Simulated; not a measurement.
The system is AlRh.

```
Rh Al
1.0
     2.97732    0.00000    0.00000
     0.00000    2.97732    0.00000
     0.00000    0.00000    2.97732
Rh Al
1 1
Direct
  0.50000 0.50000 0.50000
  0.00000 0.00000 0.00000
```

The cell comes from a database or a generator and needn't be the stable form of this composition.

- Program: an electronic-structure code
- Task: relaxation of cell and atoms
- Functional: PBEsol
- Dispersion: D4
- Potentials or basis: built-in PAW
- Cutoff: 420 eV (not typed: the program's choice for these potentials)
- k mesh: 9 × 9 × 9
- Occupations: fermi-dirac, width 0.05 eV
- Spin: no spin polarisation

At the start: volume 13.20 Å³/atom.

**Question.** How do energy, volume and symmetry change on relaxing?

**Answer.** It ends after 6 steps and the volume is 12.87 Å³/atom (-2.4 %); space group Pm-3m (No. 221, to 0.05 Å).

The path:
| step | energy change (eV) | largest force (eV/Å) | volume (Å³) |
| --- | --- | --- | --- |
| 1 | 0.0000 | 0.0000 | 26.39 |
| 2 | -0.0107 | 0.0000 | 25.63 |
| 3 | -0.0110 | 0.0000 | 25.75 |
| 4 | -0.0108 | 0.0000 | 25.75 |
| 5 | -0.0108 | 0.0000 | 25.75 |
| 6 | -0.0108 | 0.0000 | 25.75 |

Final structure:
```xyz
2
Lattice="2.9529 0.0000 0.0000 0.0000 2.9529 0.0000 0.0000 0.0000 2.9529" Properties=species:S:1:pos:R:3 pbc="T T T"
Rh    1.4765    1.4765    1.4765
Al    0.0000    0.0000    0.0000
```

Caveat: the plane-wave basis is chosen anew once the cell has moved, so the energies of steps on either side of that aren't comparable; pairwise dispersion overbinds metals, which lowers pressure and volume; the PAW data sets come from PBE, with cores solved anew for the run's functional, which leaves a small shift of forces and pressure.

Cost: the PBEsol+D4 cell relaxation behind this (2 atoms in its input) took 3.8 s on 2 threads of Arm Neoverse V2, with a peak memory of 0.28 GiB. The command was `dft run input.yaml --threads 2 --pin off --max-ram 5632MiB --backend cpu --events-out ev --progress --plain --runs-dir out`. The host was shared, so the time is rough. The program was a development build.
